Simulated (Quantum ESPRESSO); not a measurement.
# TlBr (Pm-3m) in Quantum ESPRESSO: notebook

Runs on TlBr. Level: LDA. Tasks: single point, equation of state.

Everything below comes from runs of Quantum ESPRESSO 7.5. Logs are shortened: lines on timing, memory, paths and dates and some standing lists are left out, and cuts for length are marked.

## (1) Starting point

Symmetry: Pm-3m, No. 221, cubic system. The conventional cell has a = 3.980 Å, b = 3.980 Å, c = 3.980 Å, α = 90.00°, β = 90.00°, γ = 90.00°. Tl (site symmetry m-3m) is surrounded by 8 Br at 3.45 Å. Br (site symmetry m-3m) has 8 Tl at 3.45 Å as nearest neighbours.

## (2) Single point, LDA, 29.63 Å³/atom

pw.in reads:

```
&CONTROL
  calculation = 'scf'
  prefix = 'pwscf'
  outdir = './tmp'
  pseudo_dir = './pseudo'
  tstress = .true.
  disk_io = 'nowf'
/
&SYSTEM
  ibrav = 0
  nat = 2
  ntyp = 2
  ecutwfc = 45
  ecutrho = 360
  nbnd = 16
  occupations = 'smearing'
  smearing = 'fd'
  degauss = 0.00367493
/
&ELECTRONS
  conv_thr = 4d-10
  electron_maxstep = 120
  mixing_beta = 0.5
/
ATOMIC_SPECIES
Tl   204.3800 tl_lda_v1.2.uspp.F.UPF
Br    79.9040 br_lda_v1.4.uspp.F.UPF
CELL_PARAMETERS angstrom
   3.8987527127    0.0000000000    0.0000000000
   0.0000000000    3.8987527127    0.0000000000
   0.0000000000    0.0000000000    3.8987527127
ATOMIC_POSITIONS crystal
Tl     0.0000000000    0.0000000000    0.0000000000
Br     0.5000000000    0.5000000000    0.5000000000
K_POINTS automatic
7 7 7 0 0 0
```

Potentials or basis: GBRV 1.5 LDA.

Launch:

```
OMP_NUM_THREADS=1 mpirun -n 2 pw.x -nk 2 -in pw.in > pw.out
```

pw.out:

```text
This program is part of the open-source Quantum ESPRESSO suite
     for quantum simulation of materials; please cite
[... 13 lines left out ...]
     --------------------
     sticks:   dense  smooth     PW     G-vecs:    dense   smooth      PW
     Sum        1565     777    241                46297    16279    2721

     Using Slab Decomposition

     bravais-lattice index     =            0
     lattice parameter (alat)  =       7.3676  a.u.
     unit-cell volume          =     399.9205 (a.u.)^3
     number of atoms/cell      =            2
     number of atomic types    =            2
     number of electrons       =        20.00
     number of Kohn-Sham states=           16
     kinetic-energy cutoff     =      45.0000  Ry
     charge density cutoff     =     360.0000  Ry
     scf convergence threshold =      4.0E-10
     mixing beta               =       0.5000
     number of iterations used =            8  plain     mixing
     Exchange-correlation=  SLA  PZ   NOGX NOGC
                           (   1   1   0   0   0   0   0)

     celldm(1)=   7.367575  celldm(2)=   0.000000  celldm(3)=   0.000000
     celldm(4)=   0.000000  celldm(5)=   0.000000  celldm(6)=   0.000000

     crystal axes: (cart. coord. in units of alat)
               a(1) = (   1.000000   0.000000   0.000000 )
               a(2) = (   0.000000   1.000000   0.000000 )
               a(3) = (   0.000000   0.000000   1.000000 )

     reciprocal axes: (cart. coord. in units 2 pi/alat)
               b(1) = (  1.000000  0.000000  0.000000 )
               b(2) = (  0.000000  1.000000  0.000000 )
               b(3) = (  0.000000  0.000000  1.000000 )

     PseudoPot. # 1 for Tl read from file:
     tl_lda_v1.2.uspp.F.UPF
     Pseudo is Ultrasoft + core correction, Zval = 13.0
     Generated by new atomic code, or converted to UPF format
     Using radial grid of  899 points,  6 beta functions with:
                l(1) =   0
                l(2) =   0
                l(3) =   1
                l(4) =   1
                l(5) =   2
                l(6) =   2
     Q(r) pseudized with  6 coefficients,  rinner =    1.100   1.100   1.100
                                                       1.100   1.100

     PseudoPot. # 2 for Br read from file:
     br_lda_v1.4.uspp.F.UPF
     Pseudo is Ultrasoft + core correction, Zval =  7.0
     Generated by new atomic code, or converted to UPF format
     Using radial grid of  879 points,  6 beta functions with:
                l(1) =   0
                l(2) =   0
                l(3) =   1
                l(4) =   1
                l(5) =   2
                l(6) =   2
     Q(r) pseudized with  8 coefficients,  rinner =    1.100   1.100   1.100
                                                       1.100   1.100

     atomic species   valence    mass     pseudopotential
     Tl               13.00   204.38000     Tl( 1.00)
     Br                7.00    79.90400     Br( 1.00)

     48 Sym. Ops., with inversion, found

   Cartesian axes

     site n.     atom                  positions (alat units)
         1        Tl     tau(   1) = (   0.0000000   0.0000000   0.0000000  )
         2        Br     tau(   2) = (   0.5000000   0.5000000   0.5000000  )

     number of k points=    20  Fermi-Dirac smearing, width (Ry)=  0.0037
                       cart. coord. in units 2pi/alat
        k(    1) = (   0.0000000   0.0000000   0.0000000), wk =   0.0058309
        k(    2) = (   0.0000000   0.0000000   0.1428571), wk =   0.0349854
        k(    3) = (   0.0000000   0.0000000   0.2857143), wk =   0.0349854
        k(    4) = (   0.0000000   0.0000000   0.4285714), wk =   0.0349854
        k(    5) = (   0.0000000   0.1428571   0.1428571), wk =   0.0699708
        k(    6) = (   0.0000000   0.1428571   0.2857143), wk =   0.1399417
        k(    7) = (   0.0000000   0.1428571   0.4285714), wk =   0.1399417
        k(    8) = (   0.0000000   0.2857143   0.2857143), wk =   0.0699708
        k(    9) = (   0.0000000   0.2857143   0.4285714), wk =   0.1399417
        k(   10) = (   0.0000000   0.4285714   0.4285714), wk =   0.0699708
        k(   11) = (   0.1428571   0.1428571   0.1428571), wk =   0.0466472
        k(   12) = (   0.1428571   0.1428571   0.2857143), wk =   0.1399417
        k(   13) = (   0.1428571   0.1428571   0.4285714), wk =   0.1399417
        k(   14) = (   0.1428571   0.2857143   0.2857143), wk =   0.1399417
        k(   15) = (   0.1428571   0.2857143   0.4285714), wk =   0.2798834
        k(   16) = (   0.1428571   0.4285714   0.4285714), wk =   0.1399417
        k(   17) = (   0.2857143   0.2857143   0.2857143), wk =   0.0466472
        k(   18) = (   0.2857143   0.2857143   0.4285714), wk =   0.1399417
        k(   19) = (   0.2857143   0.4285714   0.4285714), wk =   0.1399417
        k(   20) = (   0.4285714   0.4285714   0.4285714), wk =   0.0466472

     Dense  grid:    46297 G-vectors     FFT dimensions: (  45,  45,  45)

     Smooth grid:    16279 G-vectors     FFT dimensions: (  32,  32,  32)

     Check: negative core charge=   -0.000002

     Initial potential from superposition of free atoms

     starting charge      19.9965, renormalised to      20.0000

     negative rho (up, down):  4.590E-02 0.000E+00
     Starting wfcs are   13 randomized atomic wfcs +    3 random wfcs

     Self-consistent Calculation

     iteration #  1     ecut=    45.00 Ry     beta= 0.50
     Davidson diagonalization with overlap
     ethr =  1.00E-02,  avg # of iterations =  6.0

     Threshold (ethr) on eigenvalues was too large:
     Diagonalizing with lowered threshold

     Davidson diagonalization with overlap
     ethr =  2.11E-04,  avg # of iterations =  3.4

     negative rho (up, down):  4.563E-02 0.000E+00

     total energy              =    -191.52317897 Ry
     estimated scf accuracy    <       0.04205082 Ry

     iteration #  2     ecut=    45.00 Ry     beta= 0.50
     Davidson diagonalization with overlap
     ethr =  2.10E-04,  avg # of iterations =  2.1

     negative rho (up, down):  4.552E-02 0.000E+00

     total energy              =    -191.53399676 Ry
     estimated scf accuracy    <       0.00323661 Ry

     iteration #  3     ecut=    45.00 Ry     beta= 0.50
     Davidson diagonalization with overlap
     ethr =  1.62E-05,  avg # of iterations =  5.6

     negative rho (up, down):  4.534E-02 0.000E+00

     total energy              =    -191.53441556 Ry
     estimated scf accuracy    <       0.00036276 Ry

     iteration #  4     ecut=    45.00 Ry     beta= 0.50
     Davidson diagonalization with overlap
     ethr =  1.81E-06,  avg # of iterations =  3.5

     negative rho (up, down):  4.530E-02 0.000E+00

     total energy              =    -191.53445979 Ry
     estimated scf accuracy    <       0.00000734 Ry

     iteration #  5     ecut=    45.00 Ry     beta= 0.50
     Davidson diagonalization with overlap
     ethr =  3.67E-08,  avg # of iterations =  3.8

     negative rho (up, down):  4.528E-02 0.000E+00

     total energy              =    -191.53446285 Ry
     estimated scf accuracy    <       0.00000106 Ry

     iteration #  6     ecut=    45.00 Ry     beta= 0.50
     Davidson diagonalization with overlap
     ethr =  5.31E-09,  avg # of iterations =  3.0

     negative rho (up, down):  4.528E-02 0.000E+00

     total energy              =    -191.53446317 Ry
     estimated scf accuracy    <       0.00000047 Ry

     iteration #  7     ecut=    45.00 Ry     beta= 0.50
     Davidson diagonalization with overlap
     ethr =  2.33E-09,  avg # of iterations =  1.9

     negative rho (up, down):  4.528E-02 0.000E+00

     total energy              =    -191.53446320 Ry
     estimated scf accuracy    <       0.00000003 Ry

     iteration #  8     ecut=    45.00 Ry     beta= 0.50
     Davidson diagonalization with overlap
     ethr =  1.74E-10,  avg # of iterations =  4.0

     negative rho (up, down):  4.528E-02 0.000E+00

     total energy              =    -191.53446322 Ry
     estimated scf accuracy    <          8.1E-09 Ry

     iteration #  9     ecut=    45.00 Ry     beta= 0.50
     Davidson diagonalization with overlap
     ethr =  4.03E-11,  avg # of iterations =  2.5

     negative rho (up, down):  4.528E-02 0.000E+00

     End of self-consistent calculation

          k = 0.0000 0.0000 0.0000 (  2007 PWs)   bands (ev):

    -8.3408  -4.3590  -4.3590  -4.1438  -4.1438  -4.1438   0.8491   4.2419
     4.2419   4.2419  12.5282  12.5282  13.1064  13.1064  13.1064  17.3650

          k = 0.0000 0.0000 0.1429 (  2024 PWs)   bands (ev):

    -8.2889  -4.3564  -4.3287  -4.1590  -4.1590  -4.1425   0.6321   4.3431
     4.3431   4.3791  11.2587  12.6505  12.7755  12.7755  13.9237  18.4746

          k = 0.0000 0.0000 0.2857 (  2024 PWs)   bands (ev):

    -8.1666  -4.3504  -4.2634  -4.1925  -4.1925  -4.1395   0.1693   4.5872
     4.5872   4.8384   9.2768  12.0502  12.0502  12.9906  15.8393  17.4121

          k = 0.0000 0.0000 0.4286 (  2048 PWs)   bands (ev):

    -8.0622  -4.3456  -4.2191  -4.2191  -4.2149  -4.1371  -0.1788   4.8039
     4.8039   5.5851   7.6433  11.4854  11.4854  13.3900  16.3046  18.3776

          k = 0.0000 0.1429 0.1429 (  2025 PWs)   bands (ev):

    -8.2413  -4.3404  -4.3106  -4.1699  -4.1597  -4.1543   0.5375   3.8372
     4.4311   4.9538  10.7549  11.7190  12.5916  13.3203  14.7200  17.4672

          k = 0.0000 0.1429 0.2857 (  2036 PWs)   bands (ev):

    -8.1298  -4.3298  -4.2474  -4.1925  -4.1896  -4.1524   0.2617   3.7373
     4.6408   5.3566   9.1872  11.4660  12.1183  13.6790  16.2274  17.2498

          k = 0.0000 0.1429 0.4286 (  2031 PWs)   bands (ev):

    -8.0355  -4.3240  -4.2149  -4.2096  -4.1958  -4.1491  -0.0018   4.0390
     4.8238   5.3853   8.1970  11.1531  11.7004  13.8378  17.0926  18.0940

          k = 0.0000 0.2857 0.2857 (  2039 PWs)   bands (ev):

    -8.0449  -4.3028  -4.1929  -4.1889  -4.1862  -4.1779   0.4477   3.0433
     4.7651   5.1457   9.0848  11.0555  12.2389  14.4136  16.4159  16.9048

          k = 0.0000 0.2857 0.4286 (  2048 PWs)   bands (ev):

    -7.9745  -4.2907  -4.2054  -4.1821  -4.1761  -4.1410   0.5198   3.0237
     4.3732   4.8691   9.2750  10.7994  12.2829  14.2939  16.8813  16.9195

          k = 0.0000 0.4286 0.4286 (  2045 PWs)   bands (ev):

    -7.9246  -4.2739  -4.1984  -4.1968  -4.1554  -4.0878   1.2469   2.4814
     3.1538   4.9061  10.2116  10.6596  12.9403  13.6776  16.3251  16.4545

          k = 0.1429 0.1429 0.1429 (  2025 PWs)   bands (ev):

    -8.1969  -4.3082  -4.3082  -4.1708  -4.1708  -4.1634   0.5033   3.9536
     3.9536   5.3294  10.7419  11.5019  11.5019  14.4213  14.4213  18.2532

          k = 0.1429 0.1429 0.2857 (  2030 PWs)   bands (ev):

    -8.0935  -4.3024  -4.2382  -4.2075  -4.1786  -4.1633   0.3576   3.6600
     4.2396   5.4712   9.4805  10.8830  11.7851  14.1999  16.0806  17.3475

          k = 0.1429 0.1429 0.4286 (  2037 PWs)   bands (ev):

    -8.0065  -4.2973  -4.2369  -4.1887  -4.1803  -4.1615   0.1755   3.8566
     4.5015   5.1685   8.6844  10.3138  12.1848  14.2810  16.5826  17.5504

          k = 0.1429 0.2857 0.2857 (  2039 PWs)   bands (ev):

    -8.0098  -4.2678  -4.2201  -4.2031  -4.1859  -4.1630   0.5698   3.1916
     4.2848   5.0991   9.4510  10.5558  11.3804  14.8845  16.2493  17.3444

          k = 0.1429 0.2857 0.4286 (  2040 PWs)   bands (ev):

    -7.9402  -4.2559  -4.2410  -4.1982  -4.1665  -4.1367   0.6958   3.1306
     4.3569   4.4904   9.3325   9.9060  12.0188  14.7556  16.3055  16.6551

          k = 0.1429 0.4286 0.4286 (  2048 PWs)   bands (ev):

    -7.8857  -4.2372  -4.2282  -4.2207  -4.1708  -4.0867   1.4185   2.6537
     3.2716   4.5840   9.6639   9.9985  11.6256  14.2682  16.7043  16.8697

          k = 0.2857 0.2857 0.2857 (  2052 PWs)   bands (ev):

    -7.9285  -4.2449  -4.2449  -4.1845  -4.1845  -4.1625   0.8921   3.5688
     3.5688   4.7399   9.5208   9.5208  10.7913  16.1433  16.1433  16.1994

          k = 0.2857 0.2857 0.4286 (  2034 PWs)   bands (ev):

    -7.8608  -4.2786  -4.2419  -4.1822  -4.1820  -4.1221   1.2071   3.2822
     3.9381   4.1422   8.7163   9.1724  10.8946  15.7390  16.2833  17.1383

          k = 0.2857 0.4286 0.4286 (  2040 PWs)   bands (ev):

    -7.7945  -4.2840  -4.2727  -4.2235  -4.1508  -4.0845   1.9082   3.1013
     3.5188   3.9774   8.4709   8.7435   9.7683  15.9592  17.5565  17.7403

          k = 0.4286 0.4286 0.4286 (  2034 PWs)   bands (ev):

    -7.7173  -4.3129  -4.3129  -4.2845  -4.0829  -4.0829   2.5508   3.5611
     3.5630   3.5630   7.7885   7.7885   8.3829  17.8245  18.3126  18.3126

     the Fermi energy is     6.5880 ev

!    total energy              =    -191.53446322 Ry
     estimated scf accuracy    <          3.2E-11 Ry
     smearing contrib. (-TS)   =      -0.00000000 Ry
     internal energy E=F+TS    =    -191.53446322 Ry

     The total energy is F=E-TS. E is the sum of the following terms:
     one-electron contribution =     -27.45635654 Ry
     hartree contribution      =      27.35415517 Ry
     xc contribution           =     -87.66905454 Ry
     ewald contribution        =    -103.76320732 Ry

     convergence has been achieved in   9 iterations

     Computing stress (Cartesian axis) and pressure

     negative rho (up, down):  4.528E-02 0.000E+00
          total   stress  (Ry/bohr**3)                   (kbar)     P=      -15.49
  -0.00010530   0.00000000   0.00000000          -15.49        0.00        0.00
   0.00000000  -0.00010530   0.00000000            0.00      -15.49        0.00
   0.00000000   0.00000000  -0.00010530            0.00        0.00      -15.49

=------------------------------------------------------------------------------=
   JOB DONE.
=------------------------------------------------------------------------------=
```

Run time: 8.1 s. Hardware: 2 MPI ranks of Arm Neoverse V2, shared host; peak memory 0.26 GiB.

What came out:

```yaml
Free_energy: -2605.9591 eV
Pressure: -1.5 GPa
Band_gap_on_the_k_mesh: 2.06 eV, direct
```

Caveat: spin-orbit coupling is left out, which as a rule narrows the gap of such compounds by several tenths of an eV; an odd mesh through Γ misses points on the zone boundary, where band edges often lie.

## (3) Single point, LDA, 30.26 Å³/atom

Changes to pw.in since step 2:

```diff
@@ -28,5 +28,5 @@
 CELL_PARAMETERS angstrom
-   3.8987527127    0.0000000000    0.0000000000
-   0.0000000000    3.8987527127    0.0000000000
-   0.0000000000    0.0000000000    3.8987527127
+   3.9262096223    0.0000000000    0.0000000000
+   0.0000000000    3.9262096223    0.0000000000
+   0.0000000000    0.0000000000    3.9262096223
 ATOMIC_POSITIONS crystal
```

Potentials or basis: GBRV 1.5 LDA.

Launch:

```
OMP_NUM_THREADS=1 mpirun -n 2 pw.x -nk 2 -in pw.in > pw.out
```

Run time: 8.1 s. Hardware: 2 MPI ranks of Arm Neoverse V2, shared host; peak memory 0.28 GiB.

It converged, with:

- Free energy: -2605.9460 eV
- Pressure: -2.1 GPa
- Band gap on the k mesh: 2.08 eV, direct

Caveat: spin-orbit coupling is left out, which as a rule narrows the gap of such compounds by several tenths of an eV; an odd mesh through Γ misses points on the zone boundary, where band edges often lie.

## (4) Single point, LDA, 30.89 Å³/atom

Changes to pw.in since step 3:

```diff
@@ -28,5 +28,5 @@
 CELL_PARAMETERS angstrom
-   3.9262096223    0.0000000000    0.0000000000
-   0.0000000000    3.9262096223    0.0000000000
-   0.0000000000    0.0000000000    3.9262096223
+   3.9532877857    0.0000000000    0.0000000000
+   0.0000000000    3.9532877857    0.0000000000
+   0.0000000000    0.0000000000    3.9532877857
 ATOMIC_POSITIONS crystal
```

Launch:

```
OMP_NUM_THREADS=1 mpirun -n 2 pw.x -nk 2 -in pw.in > pw.out
```

It took 8.2 s on 2 MPI ranks of Arm Neoverse V2, shared host; peak memory 0.28 GiB.

Results (log left out):

```yaml
Free_energy: -2605.9292 eV
Pressure: -2.5 GPa
Band_gap_on_the_k_mesh: 2.11 eV, direct
```

Caveat: spin-orbit coupling is left out, which as a rule narrows the gap of such compounds by several tenths of an eV; an odd mesh through Γ misses points on the zone boundary, where band edges often lie.

## (5) Single point, LDA, 31.52 Å³/atom

Changes to pw.in since step 4:

```diff
@@ -28,5 +28,5 @@
 CELL_PARAMETERS angstrom
-   3.9532877857    0.0000000000    0.0000000000
-   0.0000000000    3.9532877857    0.0000000000
-   0.0000000000    0.0000000000    3.9532877857
+   3.9800000000    0.0000000000    0.0000000000
+   0.0000000000    3.9800000000    0.0000000000
+   0.0000000000    0.0000000000    3.9800000000
 ATOMIC_POSITIONS crystal
```

Launch:

```
OMP_NUM_THREADS=1 mpirun -n 2 pw.x -nk 2 -in pw.in > pw.out
```

Run time: 10 s. Hardware: 2 MPI ranks of Arm Neoverse V2, shared host; peak memory 0.28 GiB.

Results (log left out):

* Free energy: -2605.9089 eV
* Pressure: -2.9 GPa
* Band gap on the k mesh: 2.13 eV, direct

Caveat: spin-orbit coupling is left out, which as a rule narrows the gap of such compounds by several tenths of an eV; an odd mesh through Γ misses points on the zone boundary, where band edges often lie.

## (6) Single point, LDA, 32.15 Å³/atom

Changes to pw.in since step 5:

```diff
@@ -28,5 +28,5 @@
 CELL_PARAMETERS angstrom
-   3.9800000000    0.0000000000    0.0000000000
-   0.0000000000    3.9800000000    0.0000000000
-   0.0000000000    0.0000000000    3.9800000000
+   4.0063583840    0.0000000000    0.0000000000
+   0.0000000000    4.0063583840    0.0000000000
+   0.0000000000    0.0000000000    4.0063583840
 ATOMIC_POSITIONS crystal
```

Potentials or basis: GBRV 1.5 LDA.

Launch:

```
OMP_NUM_THREADS=1 mpirun -n 2 pw.x -nk 2 -in pw.in > pw.out
```

Run time: 10 s. Hardware: 2 MPI ranks of Arm Neoverse V2, shared host; peak memory 0.28 GiB.

Results (log left out):

| Quantity | Value |
| --- | --- |
| Free energy | -2605.8858 eV |
| Pressure | -3.3 GPa |
| Band gap on the k mesh | 2.16 eV, direct |

Caveat: spin-orbit coupling is left out, which as a rule narrows the gap of such compounds by several tenths of an eV; an odd mesh through Γ misses points on the zone boundary, where band edges often lie.

## (7) Single point, LDA, 32.78 Å³/atom

Changes to pw.in since step 6:

```diff
@@ -28,5 +28,5 @@
 CELL_PARAMETERS angstrom
-   4.0063583840    0.0000000000    0.0000000000
-   0.0000000000    4.0063583840    0.0000000000
-   0.0000000000    0.0000000000    4.0063583840
+   4.0323744272    0.0000000000    0.0000000000
+   0.0000000000    4.0323744272    0.0000000000
+   0.0000000000    0.0000000000    4.0323744272
 ATOMIC_POSITIONS crystal
```

Launch:

```
OMP_NUM_THREADS=1 mpirun -n 2 pw.x -nk 2 -in pw.in > pw.out
```

Run time: 11 s. Hardware: 2 MPI ranks of Arm Neoverse V2, shared host; peak memory 0.28 GiB.

The run converged. Its results:

- Free energy: -2605.8601 eV
- Pressure: -3.6 GPa
- Band gap on the k mesh: 2.18 eV, direct

Caveat: spin-orbit coupling is left out, which as a rule narrows the gap of such compounds by several tenths of an eV; an odd mesh through Γ misses points on the zone boundary, where band edges often lie.

## (8) Single point, LDA, 33.41 Å³/atom

Changes to pw.in since step 7:

```diff
@@ -28,5 +28,5 @@
 CELL_PARAMETERS angstrom
-   4.0323744272    0.0000000000    0.0000000000
-   0.0000000000    4.0323744272    0.0000000000
-   0.0000000000    0.0000000000    4.0323744272
+   4.0580590332    0.0000000000    0.0000000000
+   0.0000000000    4.0580590332    0.0000000000
+   0.0000000000    0.0000000000    4.0580590332
 ATOMIC_POSITIONS crystal
```

Launch:

```
OMP_NUM_THREADS=1 mpirun -n 2 pw.x -nk 2 -in pw.in > pw.out
```

Wall time 11 s (2 MPI ranks of Arm Neoverse V2, shared host); peak memory 0.3 GiB.

It converged, with:

| Property | Result |
| --- | --- |
| Free energy | -2605.8323 eV |
| Pressure | -3.8 GPa |
| Band gap on the k mesh | 2.20 eV, direct |

Caveat: spin-orbit coupling is left out, which as a rule narrows the gap of such compounds by several tenths of an eV; an odd mesh through Γ misses points on the zone boundary, where band edges often lie.

## (9) Equation of state, LDA

Potentials or basis: GBRV 1.5 LDA.

No new run: the results of the series are fitted here.

Results:

```yaml
Equilibrium_volume: "28.25 Å³/atom (rough: see the caveat)"
Bulk_modulus: 33 GPa (rough)
```

Energy against volume, from the lowest point:
```csv
volume (Å³/atom),energy (meV/atom)
29.631,0.00
30.262,6.57
30.892,14.99
31.522,25.09
32.153,36.67
32.783,49.49
33.414,63.42
```

Caveat: the minimum lies near or beyond the end of the volumes run.
